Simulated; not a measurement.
# Why doesn't this NiS calculation finish?

We look at NiS: an experimental structure (space group P6_3/mmc), with 4 atoms per cell. Source: COD entry 9009240; it may be a high-temperature, high-pressure or metastable form.

The calculation used a development build ahead of 0.2.0, DFT, r2SCAN, PAW, plane waves, scalar-relativistic.

```yaml
crystal:
  lattice:
    - [3.4394981, 0.0, 0.0]
    - [-1.71974905, 2.97869274, 0.0]
    - [0.0, 0.0, 5.3514]
  atoms:
    - { symbol: Ni, position: [0.0, 0.0, 0.0] }
    - { symbol: Ni, position: [0.0, 0.0, 0.5] }
    - { symbol: S, position: [0.33333333, 0.66666667, 0.25] }
    - { symbol: S, position: [0.66666667, 0.33333333, 0.75] }
hamiltonian:
  xc: r2scan
  pseudopotentials: { kind: paw }
basis:
  ecutwfc: 500
kpoints:
  mp_grid: { grid: [6, 6, 4] }
scf:
  occupations: { method: fermi_dirac, width: 0.02 }
  lower_state_search: "off"
  algorithm: density_mixing
  max_iter: 50
  mixing: { algorithm: anderson, ndim: 1, beta: 0.9, preconditioner: none }
output:
  forces: true
  stress: true
```

The starting density is a sum of atomic densities corrected by a trained network, so it is already close to self-consistency.

Spin is off, though the compound may be magnetic.

Launched as:
```sh
dft run input.yaml --threads 2 --pin off --max-ram 5120MiB --backend cpu --events-out ev --progress --plain --runs-dir out
```

It took 20 s on 2 threads of AMD EPYC 9R45 96-Core Processor (Zen 5), on a shared host, peak memory 0.47 GiB.

```
SCF iter   1: F=-13503.376810 eV  HF=-13503.420865 eV  |F-HF|=4.41e-2  |Δ(HF+E_count)|=         —  Δρ=2.64e-2  dr2=2.73e-1  dr2_τ=8.07e-2  ethr=1.77e-3  ⟨swp⟩=5.8  Hψ=2530  notcnv=0
SCF iter   2: F=-13498.809106 eV  HF=-13504.418792 eV  |F-HF|=5.61e0  |Δ(HF+E_count)|=   9.98e-1  Δρ=1.16e-1  dr2=5.68e0  dr2_τ=4.97e-2  ethr=5.68e-4  ⟨swp⟩=3.3  Hψ=1534  notcnv=0  defer=2
SCF iter   3: F=-13419.977943 eV  HF=-13523.816717 eV  |F-HF|=1.04e2  |Δ(HF+E_count)|=    1.94e1  Δρ=5.06e-1  dr2=1.00e2  dr2_τ=6.82e-1  ethr=5.68e-4  ⟨swp⟩=4.4  Hψ=2359  notcnv=0
SCF iter   4: F=-12183.826420 eV  HF=-13881.711150 eV  |F-HF|=1.70e3  |Δ(HF+E_count)|=    3.58e2  Δρ=2.02e0  dr2=1.81e3  dr2_τ=2.22e1  ethr=5.68e-4  ⟨swp⟩=12.4  Hψ=5009  notcnv=0  defer=10
SCF iter   5: F=-11558.312253 eV  HF=-15763.232532 eV  |F-HF|=4.20e3  |Δ(HF+E_count)|=    1.88e3  Δρ=2.78e0  dr2=3.68e3  dr2_τ=1.08e2  ethr=5.68e-4  ⟨swp⟩=16.6  Hψ=7998  notcnv=0  defer=14
SCF iter   6: F=-7286.397164 eV  HF=-16755.256076 eV  |F-HF|=9.47e3  |Δ(HF+E_count)|=    9.92e2  Δρ=4.31e0  dr2=9.14e3  dr2_τ=3.46e2  ethr=5.68e-4  ⟨swp⟩=22.8  Hψ=13070  notcnv=0  defer=24
SCF iter   7: F=-10267.640441 eV  HF=-20657.748988 eV  |F-HF|=1.04e4  |Δ(HF+E_count)|=    3.90e3  Δρ=4.52e0  dr2=9.63e3  dr2_τ=7.29e2  ethr=5.68e-4  ⟨swp⟩=20.2  Hψ=12413  notcnv=0  defer=20
SCF iter   8: F=-6819.854267 eV  HF=-17644.905399 eV  |F-HF|=1.08e4  |Δ(HF+E_count)|=    3.01e3  Δρ=4.59e0  dr2=1.00e4  dr2_τ=7.67e2  ethr=5.68e-4  ⟨swp⟩=25.0  Hψ=14925  notcnv=0  defer=32
SCF iter   9: F=-10187.762329 eV  HF=-20990.526817 eV  |F-HF|=1.08e4  |Δ(HF+E_count)|=    3.35e3  Δρ=4.60e0  dr2=1.00e4  dr2_τ=7.40e2  ethr=5.68e-4  ⟨swp⟩=20.9  Hψ=11989  notcnv=0  defer=13
SCF iter  10: F=-6802.174435 eV  HF=-17683.949344 eV  |F-HF|=1.09e4  |Δ(HF+E_count)|=    3.31e3  Δρ=4.61e0  dr2=1.01e4  dr2_τ=8.06e2  ethr=5.68e-4  ⟨swp⟩=23.1  Hψ=14274  notcnv=1  defer=33
[... 30 iterations left out ...]
SCF iter  41: F=-10184.695669 eV  HF=-21002.584955 eV  |F-HF|=1.08e4  |Δ(HF+E_count)|=    3.32e3  Δρ=4.61e0  dr2=1.01e4  dr2_τ=7.42e2  ethr=5.68e-4  ⟨swp⟩=20.8  Hψ=12047  notcnv=0  defer=16
SCF iter  42: F=-6801.878110 eV  HF=-17685.603387 eV  |F-HF|=1.09e4  |Δ(HF+E_count)|=    3.32e3  Δρ=4.61e0  dr2=1.01e4  dr2_τ=8.08e2  ethr=5.68e-4  ⟨swp⟩=24.8  Hψ=14664  notcnv=0  defer=26
SCF iter  43: F=-10184.644086 eV  HF=-21002.501970 eV  |F-HF|=1.08e4  |Δ(HF+E_count)|=    3.32e3  Δρ=4.61e0  dr2=1.01e4  dr2_τ=7.42e2  ethr=5.68e-4  ⟨swp⟩=21.0  Hψ=11923  notcnv=0  defer=22
SCF iter  44: F=-6801.729041 eV  HF=-17685.660224 eV  |F-HF|=1.09e4  |Δ(HF+E_count)|=    3.32e3  Δρ=4.61e0  dr2=1.01e4  dr2_τ=8.08e2  ethr=5.68e-4  ⟨swp⟩=23.7  Hψ=14566  notcnv=0  defer=33
SCF iter  45: F=-10184.659107 eV  HF=-21002.624418 eV  |F-HF|=1.08e4  |Δ(HF+E_count)|=    3.32e3  Δρ=4.61e0  dr2=1.01e4  dr2_τ=7.42e2  ethr=5.68e-4  ⟨swp⟩=21.0  Hψ=11936  notcnv=0  defer=14
SCF iter  46: F=-6801.783423 eV  HF=-17685.633004 eV  |F-HF|=1.09e4  |Δ(HF+E_count)|=    3.32e3  Δρ=4.61e0  dr2=1.01e4  dr2_τ=8.08e2  ethr=5.68e-4  ⟨swp⟩=24.9  Hψ=14567  notcnv=0  defer=25
SCF iter  47: F=-10184.654604 eV  HF=-21002.577745 eV  |F-HF|=1.08e4  |Δ(HF+E_count)|=    3.32e3  Δρ=4.61e0  dr2=1.01e4  dr2_τ=7.42e2  ethr=5.68e-4  ⟨swp⟩=20.9  Hψ=12037  notcnv=0  defer=17
SCF iter  48: F=-6801.654176 eV  HF=-17685.643522 eV  |F-HF|=1.09e4  |Δ(HF+E_count)|=    3.32e3  Δρ=4.61e0  dr2=1.01e4  dr2_τ=8.08e2  ethr=5.68e-4  ⟨swp⟩=22.0  Hψ=26110  notcnv=0
SCF iter  49: F=-10184.651357 eV  HF=-21002.701937 eV  |F-HF|=1.08e4  |Δ(HF+E_count)|=    3.32e3  Δρ=4.61e0  dr2=1.01e4  dr2_τ=7.42e2  ethr=5.68e-4  ⟨swp⟩=17.6  Hψ=20376  notcnv=0
SCF iter  50: F=-6801.634480 eV  HF=-17685.637481 eV  |F-HF|=1.09e4  |Δ(HF+E_count)|=    3.32e3  Δρ=4.61e0  dr2=1.01e4  dr2_τ=8.08e2  ethr=5.68e-4  ⟨swp⟩=22.1  Hψ=27455  notcnv=0
did not converge after 50 iterations: dr2 = 1.01e4 (threshold 1.00e-7), under the density mixer `anderson` [...]
```

Q: Diagnose the failure and say what to change.

A: The run falls into a cycle of 2 steps and the residual stays around 1e+04 eV: the energy estimate swings by 3300 eV, as each step overshoots and the next one undoes it. The setting at fault is “linear mixing, β 0.9, no preconditioner”: with the default settings (MSR1 mixing, preconditioner Resta) the same cell converges in 8 iterations, with no gap on the k-mesh. The step is too long for the response of this metal; Kerker's filter doesn't cure it, so long-wavelength sloshing isn't the whole cause. Changes that cure it: a switch to direct minimisation allowed after 20 iterations, with a limit of 50 (29 iterations); β lowered to 0.225 (27 iterations); mixing history raised to 8 (8 iterations). No help: Kerker preconditioner added (cycles, last residual 1e+03 eV).
